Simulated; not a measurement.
AlGaN2: the effect of functional

Crystal: AlGaN2.

```
CELL_PARAMETERS angstrom
3.10277 0.00000 0.00000
-1.55139 2.68708 0.00000
0.00000 0.00000 5.02801
ATOMIC_POSITIONS crystal
Ga 0.66667 0.33333 0.49717
Al 0.00000 0.00000 0.99926
N 0.00000 0.00000 0.62816
N 0.66667 0.33333 0.11180
```

The cell comes from a database or a generator and needn't be the stable form of this composition.

The cell isn't the ideal one: volume scaled by 0.96.

Alike in all runs:

- Program: an electronic-structure code
- Task: single point
- Potentials or basis: built-in PAW
- k mesh: 10 × 10 × 5
- Occupations: fermi-dirac, width 0.05 eV
- Spin: no spin polarisation

```tsv
functional	cutoff	gap on the mesh (eV)	pressure (GPa)	largest force (eV/Å)
r2SCAN	500 eV (not typed: the program's choice for these potentials)	3.69	8.6	0.07
LDA	420 eV (not typed: the program's choice for these potentials)	?	?	?
PBEsol	420 eV (not typed: the program's choice for these potentials)	3.11	8.9	0.13
```

**Question.** What does the run with functional LDA give?

**Answer.** gap on the mesh 3.19 eV; pressure 3.3 GPa; largest force 0.18 eV/Å.

Caveats: odd divisions of the mesh miss points on the zone boundary, where band edges often lie, so the gap on the mesh can be too wide; the PAW data sets come from PBE, with cores solved anew for the run's functional, which leaves a small shift of forces and pressure.

Runs at the PBE level aren't shown here.

Wall-clock times with 4 atoms in the input: LDA single point, 2.4 s; PBEsol single point, 2.4 s; r2SCAN single point, 6.4 s. They ran on one thread of Intel Xeon at 2.3 GHz. Launch command: `dft run input.yaml --threads 1 --pin off --max-ram 3584MiB --backend cpu --events-out ev --progress --plain --runs-dir out`. This isn't a like-for-like benchmark. The hosts were shared, and the program was a development build.
